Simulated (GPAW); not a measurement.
# ZnS2 (Pa-3) in GPAW: a series of runs

The runs below take ZnS2 through band structure, with LDA, PBEsol.

Program: GPAW 26.7.0. These are calculated values, not measurements. Logs are shortened: lines on timing, memory, paths and dates and some standing lists are left out, and cuts for length are marked. The log counts tension as positive stress, the text compression.

## 1. The crystal as given

It takes space group Pa-3 (No. 205, cubic). Conventional cell: a = 5.945 Å, b = 5.945 Å, c = 5.945 Å, α = 90.00°, β = 90.00°, γ = 90.00°. Around Zn (site symmetry -3) lie 6 S at 2.52 Å. S (site symmetry 3) is surrounded by 1 S at 2.06 Å.

The cell comes from a database or a generator and needn't be the stable form of this composition.

## 2. Band structure, LDA

run.py

```python
from ase import Atoms
from ase.dft.bandgap import bandgap
from ase.io import write
from ase.units import GPa
from ase.parallel import parprint
from gpaw import GPAW, PW

atoms = Atoms(['Zn', 'Zn', 'Zn', 'Zn', 'S', 'S', 'S', 'S', 'S', 'S', 'S', 'S'],
              cell=[[5.94543046, 0.0, 0.0],
                    [0.0, 5.94543046, 0.0],
                    [0.0, 0.0, 5.94543046]],
              scaled_positions=[[0.0, 0.0, 0.0],
                                [0.0, 0.5, 0.5],
                                [0.5, 0.0, 0.5],
                                [0.5, 0.5, 0.0],
                                [0.39975361, 0.39975361, 0.39975361],
                                [0.60024639, 0.89975361, 0.10024639],
                                [0.10024639, 0.60024639, 0.89975361],
                                [0.89975361, 0.10024639, 0.60024639],
                                [0.60024639, 0.60024639, 0.60024639],
                                [0.39975361, 0.10024639, 0.89975361],
                                [0.89975361, 0.39975361, 0.10024639],
                                [0.10024639, 0.89975361, 0.39975361]],
              pbc=True)

calc = GPAW(mode=PW(600),
            xc='LDA',
            kpts={'size': (4, 4, 4), 'gamma': True},
            occupations={'name': 'fermi-dirac', 'width': 0.05},
            nbands=76,
            convergence={'density': 1e-05, 'energy': 1e-05},
            maxiter=150,
            txt='gpaw.txt')
atoms.calc = calc
energy = atoms.get_potential_energy()
forces = atoms.get_forces()
stress = atoms.get_stress()
calc.write('gs.gpw')
write('result.traj', atoms)
parprint(f'Energy: {energy:.6f} eV')
parprint('Forces (eV/A):')
parprint(forces.round(4))
parprint('Stress (GPa):', (stress / GPa).round(3))
parprint('Fermi level:', round(calc.get_fermi_level(), 4), 'eV')
parprint(f'Gap: {bandgap(calc)[0]:.4f} eV, direct: {bandgap(calc, direct=True)[0]:.4f} eV')

path = atoms.cell.bandpath('GXMGRX,MR', npoints=80, eps=1e-4)
bs_calc = calc.fixed_density(kpts=path, symmetry='off', nbands=116,
                             convergence={'bands': 'CBM+6.0', 'eigenstates': 1e-6}, txt='bands.txt')
bs = bs_calc.band_structure()
bs.write('bs.json')
parprint(f'Gap on the path: {bandgap(bs_calc)[0]:.4f} eV')
```

Potentials or basis: the program's PAW data sets (release 1.2.1) made for this functional, pw.

On the command line:

```console
> OMP_NUM_THREADS=1 mpirun -n 4 gpaw python run.py
```

gpaw.txt:

```text
__  _  _
 | _ |_)|_||  |
 |__||  | ||/\| - 26.7.0

Input parameters:
  mode=PW(ecut=600.0),
  convergence={'density': 1e-05, 'energy': 1e-05},
  kpts=MonkhorstPack(size=(4, 4, 4), gamma=True),
  maxiter=150,
  nbands=76,
  occupations=Occupations(name='fermi-dirac', width=0.05),
  xc=XC(name='LDA')

Diagonalizing LCAO Hamiltonian
Converting LCAO to pw mode
     .--------------.
    /|              |
   / S              |
  /  |              |
 *   | S    S       |
 | Zn|S             |
 |   |         S    |
 |   .---Zn---S-----.
 |  /              /
 | /       Zn   S /
 |/              /
 Zn-------------*

Atoms  # Å, Bohr magnetons
|    | symbol |        x |        y |        z |    initial magnetic moments |
|----|--------|----------|----------|----------|-----------------------------|
|  0 |     Zn | 0.000000 | 0.000000 | 0.000000 | ( 0.0000,  0.0000,  0.0000) |
|  1 |     Zn | 0.000000 | 2.972715 | 2.972715 | ( 0.0000,  0.0000,  0.0000) |
|  2 |     Zn | 2.972715 | 0.000000 | 2.972715 | ( 0.0000,  0.0000,  0.0000) |
|  3 |     Zn | 2.972715 | 2.972715 | 0.000000 | ( 0.0000,  0.0000,  0.0000) |
|  4 |      S | 2.376707 | 2.376707 | 2.376707 | ( 0.0000,  0.0000,  0.0000) |
|  5 |      S | 3.568723 | 5.349423 | 0.596008 | ( 0.0000,  0.0000,  0.0000) |
|  6 |      S | 0.596008 | 3.568723 | 5.349423 | ( 0.0000,  0.0000,  0.0000) |
|  7 |      S | 5.349423 | 0.596008 | 3.568723 | ( 0.0000,  0.0000,  0.0000) |
|  8 |      S | 3.568723 | 3.568723 | 3.568723 | ( 0.0000,  0.0000,  0.0000) |
|  9 |      S | 2.376707 | 0.596008 | 5.349423 | ( 0.0000,  0.0000,  0.0000) |
| 10 |      S | 5.349423 | 2.376707 | 0.596008 | ( 0.0000,  0.0000,  0.0000) |
| 11 |      S | 0.596008 | 5.349423 | 2.376707 | ( 0.0000,  0.0000,  0.0000) |

Unit cell  # Å
| periodic |        x |        y |        z |  lengths |    angles |
|----------|----------|----------|----------|----------|-----------|
|      yes | 5.945430 | 0.000000 | 0.000000 | 5.945430 | 90.000000 |
|      yes | 0.000000 | 5.945430 | 0.000000 | 5.945430 | 90.000000 |
|      yes | 0.000000 | 0.000000 | 5.945430 | 5.945430 | 90.000000 |

Number of symmetries: 6
Symmetry operations  # r_c * U_cc + t_c -> r_c
|   | kind |            matrix            |
|---|------|------------------------------|
| 0 |  E   |  1, 0, 0,  0, 1, 0,  0, 0, 1 |
| 1 |  C3  |  0, 1, 0,  0, 0, 1,  1, 0, 0 |
| 2 |  C3  |  0, 0, 1,  1, 0, 0,  0, 1, 0 |
| 3 |  S6  |  0, 0,-1, -1, 0, 0,  0,-1, 0 |
| 4 |  S6  |  0,-1, 0,  0, 0,-1, -1, 0, 0 |
| 5 |  i   | -1, 0, 0,  0,-1, 0,  0, 0,-1 |

BZ-sampling:
  Number of BZ points: 64
  Number of IBZ points: 14

  Monkhorst-Pack size: [4, 4, 4]
  Monkhorst-Pack shift: [0.125, 0.125, 0.125]

K-points  # in reciprocal-cell coordinates
|     |                                coordinates |     weight |
|-----|--------------------------------------------|------------|
|   0 | (  0.00000000,   0.00000000,   0.00000000) | 0.01562500 |
|   1 | (  0.25000000,   0.00000000,  -0.25000000) | 0.09375000 |
|   2 | (  0.25000000,   0.00000000,   0.00000000) | 0.09375000 |
|   3 | (  0.25000000,   0.25000000,  -0.25000000) | 0.09375000 |
|   4 | (  0.25000000,   0.25000000,   0.00000000) | 0.09375000 |
|   5 | (  0.25000000,   0.25000000,   0.25000000) | 0.03125000 |
|   6 | (  0.50000000,   0.00000000,   0.00000000) | 0.04687500 |
|   7 | (  0.50000000,   0.00000000,   0.25000000) | 0.09375000 |
|   8 | (  0.50000000,   0.25000000,  -0.25000000) | 0.09375000 |
|   9 | (  0.50000000,   0.25000000,   0.00000000) | 0.09375000 |
| ... |                                            |            |
|  13 | (  0.50000000,   0.50000000,   0.50000000) | 0.01562500 |

Plane wave coefficients: 7088
Cutoff: 600.0 eV

Spin-components: 1 (collinear spins)
Bands:           76
Projectors:      64
Spin-degeneracy: 2
Datatype:        complex128

Parallelization:
  kpt:    4
  domain: 1
  band:   1

Density:
  Valence electrons: 96.0
  Components: 1
  Grid points: [35 35 35]
  Charge: 0.0  # |e|

Potential:
  Grid points: [35 35 35]

species:
  Zn:
    name:    Zinc
    Z:       30.0
    valence: 12
    core:    18
    charge:  0.0  # [|e|]
    compensation charges:
      type: gauss
      rc: 0.37  # [Å]
      lmax: 2
    cutoffs:
      filter: 2.14  # [Å]
      core: 2.28  # [Å]
    projectors
    | kind |    occ | energy [eV] | rcut [Å] |
    |------|--------|-------------|----------|
    |   4s |  2.000 |      -6.218 |    1.286 |
    |   4p |  0.000 |      -1.230 |    1.270 |
    |   3d | 10.000 |     -10.426 |    1.180 |
    |    s |        |      20.994 |    1.286 |
    |    p |        |      25.981 |    1.270 |
    |    d |        |      16.786 |    1.180 |

    Using partial waves for Zn as LCAO basis

  S:
    name:    Sulfur
    Z:       16.0
    valence: 6
    core:    10
    charge:  0.0  # [|e|]
    compensation charges:
      type: gauss
      rc: 0.24  # [Å]
      lmax: 2
    cutoffs:
      filter: 1.77  # [Å]
      core: 1.66  # [Å]
    projectors
    | kind |    occ | energy [eV] | rcut [Å] |
    |------|--------|-------------|----------|
    |   3s |  2.000 |     -17.278 |    0.974 |
    |   3p |  4.000 |      -7.106 |    0.979 |
    |    s |        |       9.933 |    0.974 |
    |    p |        |      20.105 |    0.979 |
    |    d |        |       0.000 |    0.900 |

    Using partial waves for S as LCAO basis

Reference energy: -281748.278362  # eV

eigensolver:
  PPCG
  Converge bands: occupied
  niter=2

density mixing:
  MSR1-Mixer
  Pratt-step length: 0.05
  Maximum mixing coefficient: 0.75
  Old densities: 10
  SVD Regularization: 0.005
  Good broyden scale: 1.0
  Trust region scale: 1.0
  Backstep threshold: 4.0
  History deletion threshold: 6.0
  Fourier metric: weight=20.0, sigma=0.015

occupation numbers:
  Fermi-Dirac:
    width: 0.0500  # eV

poisson solver:
  ecut: 4800.0  # eV

xc functional:
  name: None

convergence criteria:
[... 6 lines left out ...]
|iter     | |      energy | eigst |  dens |
|---------|-|-------------|-------|-------|
|iter:   1| |  -50.851695 | +0.97 |       |
|iter:   2| |  -51.353610 | +0.06 | -1.18 |
|iter:   3| |  -51.118803 | -0.68 | -1.23 |
|iter:   4| |  -50.468314 | -1.23 | -1.46 |
|iter:   5| |  -50.426867 | -1.46 | -1.79 |
|iter:   6| |  -50.427496 | -2.70 | -2.54 |
|iter:   7| |  -50.427790c| -3.63 | -2.85 |
|iter:   8| |  -50.427759c| -4.48 | -3.65 |
|iter:   9| |  -50.427758c| -5.46 | -4.17 |
|iter:  10| |  -50.427758c| -6.45 | -4.55 |
|iter:  11| |  -50.427758c| -7.44c| -5.11c|

Converged in 11 steps
Energy contributions relative to reference atoms: (reference = -281748.278362)

Energy contributions:
  Kinetic:          50.368575
  Coulomb:         -40.935863
  Zero:              0.566945
  External:          0.000000
  Xc:              -60.427415
  Entropy:          -0.000001
  Spinorbit:         0.000000
  ----------------------------
  Free energy:     -50.427758
  Extrapolated:    -50.427758

dipole moment: (-22.451589, -22.451589, -22.451589)  # |e|*Ang

Fermi level: 6.757
Eigenvalues  # (at kpt = [0.000, 0.000, 0.000])
| band index |      eig [eV] | occ [0-2] |
|------------|---------------|-----------|
|          0 |       -10.060 |     2.000 |
|        ... |               |           |
|         40 |         2.557 |     2.000 |
|         41 |         2.557 |     2.000 |
|         42 |         2.557 |     2.000 |
|         43 |         5.420 |     2.000 |
|         44 |         5.420 |     2.000 |
|         45 |         5.420 |     2.000 |
[... 8 lines left out ...]
|         54 |        10.774 |     0.000 |
|         55 |        10.774 |     0.000 |
|        ... |               |           |
|         75 |        16.573 |     0.000 |

Gap: 1.262 eV
Transition (v -> c):
  (s=0, k=0, n=47, [0.00, 0.00, 0.00]) -> (s=0, k=3, n=48, [0.25, 0.25, -0.25])
Direct/indirect transitions are different
Direct gap: 1.640 eV
Transition at: (s=0, k=0, n=47, [0.00, 0.00, 0.00])

Forces  # eV/Ang
|        x |        y |        z |
|----------|----------|----------|
|  0.00000 |  0.00000 |  0.00000 |  # Zn   0
|  0.00000 | -0.00000 | -0.00000 |  # Zn   1
| -0.00000 |  0.00000 |  0.00000 |  # Zn   2
| -0.00000 |  0.00000 |  0.00000 |  # Zn   3
| -0.15339 | -0.15339 | -0.15339 |  # S    4
|  0.15349 | -0.15349 |  0.15345 |  # S    5
|  0.15345 |  0.15349 | -0.15349 |  # S    6
| -0.15349 |  0.15345 |  0.15349 |  # S    7
|  0.15339 |  0.15339 |  0.15339 |  # S    8
| -0.15349 |  0.15349 | -0.15345 |  # S    9
| -0.15345 | -0.15349 |  0.15349 |  # S   10
|  0.15349 | -0.15345 | -0.15349 |  # S   11

Stress tensor  # eV/Ang^3
|         x |         y |         z |
|-----------|-----------|-----------|
|  0.028406 | -0.000000 | -0.000000 |
| -0.000000 |  0.028406 | -0.000000 |
| -0.000000 | -0.000000 |  0.028406 |

# Writing to gs.gpw (mode='')
```

Wall time 3.3 min (4 MPI ranks of Intel Xeon 6975P-C (Granite Rapids), shared host); peak memory 0.69 GiB.

What came out:

```
Free energy             : -50.4278 eV
Pressure                : -4.6 GPa
Largest force           : 0.266 eV/Å
Band gap on the k mesh  : 1.26 eV, indirect (least direct gap 1.64 eV)
Band gap along the path : 1.25 eV, indirect (least direct gap 1.64 eV)
```

Forces in eV/Å, atoms in the order of the input:
```
Zn   0.000  0.000  0.000
Zn   0.000  0.000  0.000
Zn   0.000  0.000  0.000
Zn   0.000  0.000  0.000
S   -0.153 -0.153 -0.153
S    0.153 -0.153  0.153
S    0.153  0.153 -0.153
S   -0.153  0.153  0.153
S    0.153  0.153  0.153
S   -0.153  0.153 -0.153
S   -0.153 -0.153  0.153
S    0.153 -0.153 -0.153
```

Levels at the corners of the path, in eV from the valence-band top:
```
point  band 46  band 47  band 48  band 49  band 50  band 51
    Γ    -0.72     0.00     0.00     1.64     2.14     2.77
    X    -1.83    -0.22    -0.22     1.81     1.81     1.87
    M    -1.67    -1.67    -1.67     1.67     1.67     1.67
    Γ    -0.72     0.00     0.00     1.64     2.14     2.77
    R    -2.37    -2.37    -2.37     1.84     1.84     1.84
    X    -1.83    -0.22    -0.22     1.81     1.81     1.87
    M    -1.67    -1.67    -1.67     1.67     1.67     1.67
    R    -2.37    -2.37    -2.37     1.84     1.84     1.84
```

## 3. Band structure, PBEsol

Edit run.py of step 2 so:

```diff
@@ -5,3 +5,5 @@
 from ase.parallel import parprint
-from gpaw import GPAW, PW
+from gpaw import GPAW, PW, setup_paths
+
+setup_paths.insert(0, '.')
 
@@ -26,3 +28,3 @@
 calc = GPAW(mode=PW(600),
-            xc='LDA',
+            xc='PBEsol',
             kpts={'size': (4, 4, 4), 'gamma': True},
```

Potentials or basis: PAW data sets generated in the run's folder for this functional, pw.

On the command line:

```console
> gpaw-setup -f PBEsol S Zn
> OMP_NUM_THREADS=1 mpirun -n 4 gpaw python run.py
```

gpaw.txt:

```text
__  _  _
 | _ |_)|_||  |
 |__||  | ||/\| - 26.7.0

Input parameters:
  mode=PW(ecut=600.0),
  convergence={'density': 1e-05, 'energy': 1e-05},
  kpts=MonkhorstPack(size=(4, 4, 4), gamma=True),
  maxiter=150,
  nbands=76,
  occupations=Occupations(name='fermi-dirac', width=0.05),
  xc=XC(name='PBEsol')

Diagonalizing LCAO Hamiltonian
Converting LCAO to pw mode
     .--------------.
    /|              |
   / S              |
  /  |              |
 *   | S    S       |
 | Zn|S             |
 |   |         S    |
 |   .---Zn---S-----.
 |  /              /
 | /       Zn   S /
 |/              /
 Zn-------------*

Atoms  # Å, Bohr magnetons
|    | symbol |        x |        y |        z |    initial magnetic moments |
|----|--------|----------|----------|----------|-----------------------------|
|  0 |     Zn | 0.000000 | 0.000000 | 0.000000 | ( 0.0000,  0.0000,  0.0000) |
|  1 |     Zn | 0.000000 | 2.972715 | 2.972715 | ( 0.0000,  0.0000,  0.0000) |
|  2 |     Zn | 2.972715 | 0.000000 | 2.972715 | ( 0.0000,  0.0000,  0.0000) |
|  3 |     Zn | 2.972715 | 2.972715 | 0.000000 | ( 0.0000,  0.0000,  0.0000) |
|  4 |      S | 2.376707 | 2.376707 | 2.376707 | ( 0.0000,  0.0000,  0.0000) |
|  5 |      S | 3.568723 | 5.349423 | 0.596008 | ( 0.0000,  0.0000,  0.0000) |
|  6 |      S | 0.596008 | 3.568723 | 5.349423 | ( 0.0000,  0.0000,  0.0000) |
|  7 |      S | 5.349423 | 0.596008 | 3.568723 | ( 0.0000,  0.0000,  0.0000) |
|  8 |      S | 3.568723 | 3.568723 | 3.568723 | ( 0.0000,  0.0000,  0.0000) |
|  9 |      S | 2.376707 | 0.596008 | 5.349423 | ( 0.0000,  0.0000,  0.0000) |
| 10 |      S | 5.349423 | 2.376707 | 0.596008 | ( 0.0000,  0.0000,  0.0000) |
| 11 |      S | 0.596008 | 5.349423 | 2.376707 | ( 0.0000,  0.0000,  0.0000) |

Unit cell  # Å
| periodic |        x |        y |        z |  lengths |    angles |
|----------|----------|----------|----------|----------|-----------|
|      yes | 5.945430 | 0.000000 | 0.000000 | 5.945430 | 90.000000 |
|      yes | 0.000000 | 5.945430 | 0.000000 | 5.945430 | 90.000000 |
|      yes | 0.000000 | 0.000000 | 5.945430 | 5.945430 | 90.000000 |

Number of symmetries: 6
Symmetry operations  # r_c * U_cc + t_c -> r_c
|   | kind |            matrix            |
|---|------|------------------------------|
| 0 |  E   |  1, 0, 0,  0, 1, 0,  0, 0, 1 |
| 1 |  C3  |  0, 1, 0,  0, 0, 1,  1, 0, 0 |
| 2 |  C3  |  0, 0, 1,  1, 0, 0,  0, 1, 0 |
| 3 |  S6  |  0, 0,-1, -1, 0, 0,  0,-1, 0 |
| 4 |  S6  |  0,-1, 0,  0, 0,-1, -1, 0, 0 |
| 5 |  i   | -1, 0, 0,  0,-1, 0,  0, 0,-1 |

BZ-sampling:
  Number of BZ points: 64
  Number of IBZ points: 14

  Monkhorst-Pack size: [4, 4, 4]
  Monkhorst-Pack shift: [0.125, 0.125, 0.125]

K-points  # in reciprocal-cell coordinates
|     |                                coordinates |     weight |
[... 92 lines left out ...]
  niter=2

density mixing:
  MSR1-Mixer
  Pratt-step length: 0.05
  Maximum mixing coefficient: 0.75
  Old densities: 10
  SVD Regularization: 0.005
  Good broyden scale: 1.0
  Trust region scale: 1.0
  Backstep threshold: 4.0
  History deletion threshold: 6.0
  Fourier metric: weight=20.0, sigma=0.015

occupation numbers:
  Fermi-Dirac:
    width: 0.0500  # eV

poisson solver:
  ecut: 4800.0  # eV

xc functional:
  name: PBEsol with 2 nearest neighbor stencil

convergence criteria:
[... 6 lines left out ...]
|iter     | |      energy | eigst |  dens |
|---------|-|-------------|-------|-------|
|iter:   1| |  -46.954274 | +1.02 |       |
|iter:   2| |  -47.551894 | +0.14 | -1.19 |
|iter:   3| |  -47.478430 | -0.64 | -1.23 |
|iter:   4| |  -46.742762 | -1.20 | -1.45 |
|iter:   5| |  -46.694740 | -1.34 | -1.76 |
|iter:   6| |  -46.696186 | -2.56 | -2.50 |
|iter:   7| |  -46.696771 | -3.45 | -2.82 |
|iter:   8| |  -46.696750c| -4.33 | -3.65 |
|iter:   9| |  -46.696752c| -5.37 | -4.15 |
|iter:  10| |  -46.696752c| -6.28 | -4.48 |
|iter:  11| |  -46.696752c| -7.14 | -5.08c|
|iter:  12| |  -46.696752c| -7.41c| -5.40c|

Converged in 12 steps
Energy contributions relative to reference atoms: (reference = -282012.577078)

Energy contributions:
  Kinetic:          53.948321
  Coulomb:         -44.306058
  Zero:              0.617721
  External:          0.000000
  Xc:              -56.956735
  Entropy:          -0.000000
  Spinorbit:         0.000000
  ----------------------------
  Free energy:     -46.696752
  Extrapolated:    -46.696752

dipole moment: (-22.335995, -22.335995, -22.335995)  # |e|*Ang

Fermi level: 6.949
Eigenvalues  # (at kpt = [0.000, 0.000, 0.000])
| band index |      eig [eV] | occ [0-2] |
|------------|---------------|-----------|
|          0 |        -9.933 |     2.000 |
|        ... |               |           |
|         40 |         2.709 |     2.000 |
|         41 |         2.709 |     2.000 |
|         42 |         2.709 |     2.000 |
|         43 |         5.580 |     2.000 |
|         44 |         5.580 |     2.000 |
|         45 |         5.580 |     2.000 |
[... 8 lines left out ...]
|         54 |        11.020 |     0.000 |
|         55 |        11.020 |     0.000 |
|        ... |               |           |
|         75 |        16.629 |     0.000 |

Gap: 1.326 eV
Transition (v -> c):
  (s=0, k=0, n=47, [0.00, 0.00, 0.00]) -> (s=0, k=5, n=48, [0.25, 0.25, 0.25])
Direct/indirect transitions are different
Direct gap: 1.670 eV
Transition at: (s=0, k=0, n=47, [0.00, 0.00, 0.00])

Forces  # eV/Ang
|        x |        y |        z |
|----------|----------|----------|
|  0.00000 |  0.00000 |  0.00000 |  # Zn   0
|  0.00000 |  0.00000 |  0.00000 |  # Zn   1
|  0.00000 |  0.00000 |  0.00000 |  # Zn   2
| -0.00000 |  0.00000 |  0.00000 |  # Zn   3
| -0.16949 | -0.16949 | -0.16949 |  # S    4
|  0.16951 | -0.16948 |  0.16948 |  # S    5
|  0.16948 |  0.16951 | -0.16948 |  # S    6
| -0.16948 |  0.16948 |  0.16951 |  # S    7
|  0.16949 |  0.16949 |  0.16949 |  # S    8
| -0.16951 |  0.16948 | -0.16948 |  # S    9
| -0.16948 | -0.16951 |  0.16948 |  # S   10
|  0.16948 | -0.16948 | -0.16951 |  # S   11

Stress tensor  # eV/Ang^3
|        x |        y |        z |
|----------|----------|----------|
| 0.011688 | 0.000000 | 0.000000 |
| 0.000000 | 0.011688 | 0.000000 |
| 0.000000 | 0.000000 | 0.011688 |

# Writing to gs.gpw (mode='')
```

stdout:

```text
Energy: -46.696752 eV
Forces (eV/A):
[[ 0.      0.      0.    ]
 [ 0.      0.      0.    ]
 [ 0.      0.      0.    ]
 [-0.      0.      0.    ]
 [-0.1695 -0.1695 -0.1695]
 [ 0.1695 -0.1695  0.1695]
 [ 0.1695  0.1695 -0.1695]
 [-0.1695  0.1695  0.1695]
 [ 0.1695  0.1695  0.1695]
 [-0.1695  0.1695 -0.1695]
 [-0.1695 -0.1695  0.1695]
 [ 0.1695 -0.1695 -0.1695]]
Stress (GPa): [1.873 1.873 1.873 0.    0.    0.   ]
Fermi level: 6.9493 eV
Gap: 1.3261 eV, direct: 1.6699 eV
Gap on the path: 1.3137 eV
```

Run time: 19 min. Hardware: 4 MPI ranks of AMD EPYC, shared host; peak memory 0.69 GiB.

Results:

* Free energy: -46.6968 eV
* Pressure: -1.9 GPa
* Largest force: 0.294 eV/Å
* Band gap on the k mesh: 1.33 eV, indirect (least direct gap 1.67 eV)
* Band gap along the path: 1.31 eV, indirect (least direct gap 1.67 eV)

Forces in eV/Å, atoms in the order of the input:
```
Zn   0.000  0.000  0.000
Zn   0.000  0.000  0.000
Zn   0.000  0.000  0.000
Zn   0.000  0.000  0.000
S   -0.169 -0.169 -0.169
S    0.170 -0.169  0.169
S    0.169  0.170 -0.169
S   -0.169  0.169  0.170
S    0.169  0.169  0.169
S   -0.170  0.169 -0.169
S   -0.169 -0.170  0.169
S    0.169 -0.169 -0.170
```

Levels at the corners of the path, in eV from the valence-band top:
```
point  band 44  band 45  band 46  band 47  band 48  band 49  band 50  band 51  band 52  band 53
    Γ    -0.72    -0.72    -0.72     0.00     0.00     1.67     2.27     2.81     2.81     2.81
    X    -1.95    -1.82    -1.82    -0.22    -0.22     1.86     1.86     1.91     1.91     3.42
    M    -1.89    -1.66    -1.66    -1.66    -1.66     1.72     1.72     1.72     1.72     3.18
    Γ    -0.72    -0.72    -0.72     0.00     0.00     1.67     2.27     2.81     2.81     2.81
    R    -2.38    -2.36    -2.36    -2.36    -2.36     1.91     1.91     1.91     1.91     3.14
    X    -1.95    -1.82    -1.82    -0.22    -0.22     1.86     1.86     1.91     1.91     3.42
    M    -1.89    -1.66    -1.66    -1.66    -1.66     1.72     1.72     1.72     1.72     3.18
    R    -2.38    -2.36    -2.36    -2.36    -2.36     1.91     1.91     1.91     1.91     3.14
```

Expect the measured gap to be larger: semilocal functionals such as PBEsol lack the derivative discontinuity.
